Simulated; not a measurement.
**NMR crystallography of HO: given against relaxed positions**

Start: a structure deposited in the COD.

Space group P4_12_12 (No. 92); a = 4.0600, c = 8.0000 Å.

| site | Wyckoff | site symmetry | x | y | z |
| --- | --- | --- | --- | --- | --- |
| H | 8b | 1 | 0.9527 | 0.2838 | 0.1317 |
| O | 8b | 1 | 0.0731 | 0.1670 | 0.2213 |

One atom of each set is listed.

Computed with an electronic-structure code: DFT, PBE, plane waves and PAW (field gradients read without the response of the frozen cores, which leaves them typically 4 to 6 % off), scalar-relativistic, 420 eV cutoff, Γ-centred 8×8×4 k-points, Fermi–Dirac smearing 0.05 eV.

The largest force at the start is 0.39 eV/Å. Relaxing the ions at fixed cell moves them by 0.134 Å at most (atom 4, H) and 0.128 Å rms.

| site | moved (Å) | first shell before | first shell after | V_zz before (10²¹ V/m²) | η before |
| --- | --- | --- | --- | --- | --- |
| H | 0.134 | 1 O at 0.99 Å | 1 O at 1.01 Å | 3.23 | 0.21 |
| O | 0.122 | 1 H at 0.99 Å, 1 O at 1.45 Å, angle 103° | 1 H at 1.01 Å, 1 O at 1.46 Å, angle 102°; also 1 H at 1.70 Å | 27.8 | 0.75 |

(1) How do the gradients change?

Answers

(1) 

| site | V_zz after | η after | change of V_zz |
| --- | --- | --- | --- |
| H | 2.70 | 0.23 | -0.53 |
| O | 27.9 | 0.72 | +0.07 |

The largest change of V_zz is on H, from 3.23 to 2.70. The whole tensor moves most on O, by 1.30 along its most changed direction. In per cent, |V_zz| changes by -16 on H, 0 on O (all sites that start above 0.5). The bond to hydrogen gets longer (H–O from 0.99 to 1.01 Å), and the gradient at hydrogen falls steeply with it.

Of two timed runs behind this (inputs of 16 atoms), the shorter took 19 s of wall time and the longer 45 s, on one thread of Intel Xeon Platinum 8375C (Ice Lake). Launch command: `dft run input.yaml --threads 1 --pin off --max-ram 3072MiB --backend cpu --events-out ev --progress --plain --runs-dir out`. The hosts were shared with other jobs. The program was a development build.
